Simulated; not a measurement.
Input and command of a calculation (plane waves; scalar-relativistic PAW potentials unless the input names others):

```yaml
crystal:
  lattice:
    - [2.8516568825, 0.0, 0.0]
    - [-1.4258284413, 2.4696073031, 0.0]
    - [0.0, 0.0, 2.9210971481]
  atoms:
    - { symbol: W, position: [0.0, 0.0, 0.0] }
    - { symbol: C, position: [0.6666666667, 0.3333333333, 0.5] }
basis:
  ecutwfc: "120 eV"
kpoints:
  mp_grid: { grid: [24, 24, 24] }
hamiltonian:
  xc: pbesol
scf:
  occupations: { method: gaussian, width: 0.15 }
  max_iter: 60
output:
  forces: true
  eigenvalues: true
  stress: true
```

```bash
dft run input.yaml --threads 1 --pin off --max-ram 2560MiB --backend cpu --events-out ev --progress --plain --runs-dir out
```

Abridged log:
```
Basis set: ecut = 120 eV, 71 PW (Γ), exchange–correlation on 24×24×24 points (8 copies of the dense FFT grid, shifted against one another)
Bands: 13, of which v1, the nominal top of the filled ones, is band 9 counted from 1 (8 counted from 0)
Symmetry: 12 space group operations
k-points: 793 of 13824 (time reversal used)
SCF iter   1: F=—  HF=-10457.666970 eV  |F-HF|=—  |Δ(HF+E_count)|=         —  Δρ=3.14e-1  dr2=1.24e1  ethr=1.77e-3  ⟨swp⟩=4.2  Hψ=52470  notcnv=0
SCF iter   2: F=—  HF=-10453.104015 eV  |F-HF|=—  |Δ(HF+E_count)|=    4.56e0  Δρ=1.92e-1  dr2=5.03e0  ethr=1.77e-3  ⟨swp⟩=2.0  Hψ=26954  notcnv=0  defer=8
SCF iter   3: F=—  HF=-10449.924262 eV  |F-HF|=—  |Δ(HF+E_count)|=    3.18e0  Δρ=1.23e-2  dr2=3.18e-2  ethr=1.77e-3  ⟨swp⟩=2.9  Hψ=22532  notcnv=0  defer=8
SCF iter   4: F=—  HF=-10449.915987 eV  |F-HF|=—  |Δ(HF+E_count)|=   8.27e-3  Δρ=9.28e-4  dr2=1.02e-4  ethr=1.77e-4  ⟨swp⟩=1.7  Hψ=15173  notcnv=0  defer=8
SCF iter   5: F=—  HF=-10449.915954 eV  |F-HF|=—  |Δ(HF+E_count)|=   3.33e-5  Δρ=1.91e-4  dr2=1.09e-5  ethr=5.68e-7  ⟨swp⟩=2.1  Hψ=15558  notcnv=0  defer=8
SCF iter   6: F=—  HF=-10449.915486 eV  |F-HF|=—  |Δ(HF+E_count)|=   4.68e-4  Δρ=3.09e-5  dr2=1.43e-7  ethr=6.06e-8  ⟨swp⟩=2.1  Hψ=14494  notcnv=0  defer=8
SCF iter   7: F=-10449.915486 eV  HF=-10449.915486 eV  |F-HF|=3.35e-9  |Δ(HF+E_count)|=   4.08e-8  Δρ=4.73e-6  dr2=4.66e-9  ethr=5.56e-10  ⟨swp⟩=4.9  Hψ=38514  notcnv=0
the search or the solves at the SCF's close seem to have found levels that the self-consistency loop had missed (the run counts 1). By its estimate they hold under 1e-12 electrons; where the run keeps them, the occupations were computed again with them
SCF 1 converged in 7 iterations: F = -10449.915486 eV  dr2 = 4.66e-9
SCF converged after 7 iterations
Free energy (F): -10449.915486 eV
Harris-Foulkes:  -10449.915486 eV  (|F-HF|=3.35e-9)
Internal energy: -10449.911268 eV  (E = F + TS)
E sigma→0 (E₀):  -10449.913377 eV
Entropy (-TS):   -0.004218 eV (-2.109 meV/atom)
Fermi energy:    22.745776 eV
--- Forces (eV/Å), atoms counted from 1 ---
  atom   1  W      0.00000000     0.00000000     0.00000000
  atom   2  C      0.00000000     0.00000000     0.00000000
--- Stress (GPa, compression-positive) ---
       98.991060       0.000000       0.000000
        0.000000      98.991060       0.000000
        0.000000       0.000000     102.066560
  P = ⅓ Tr σ = 100.0162 GPa (1000.162 kbar)
```

What should be changed?

The fault is a cutoff far too low (basis.ecutwfc: 420 → "120 eV", the first being the value of the sound run). Setting it back cures it. The log, from which this was withheld above, says: «Warning: basis.ecutwfc = 120 eV is below the records' recommended 420 eV, and the density's cutoff is lower with it unless basis.ecutrho_ratio is high enough to keep the records' density cutoff: compare with a run at a higher cutoff» The run converged all the same, with an energy at zero smearing 26.9 eV/atom above the reference's, pressure 100.02 GPa, largest force 0.000 eV/Å, no gap on the mesh, so convergence alone doesn't show that an input is right. A reference run from the same start on usual settings converged with pressure -1.33 GPa, largest force 0.000 eV/Å, no gap on the mesh.

It took 7.1 s on 1 thread of Arm Neoverse V2, with other jobs on the host, peak memory 0.35 GiB.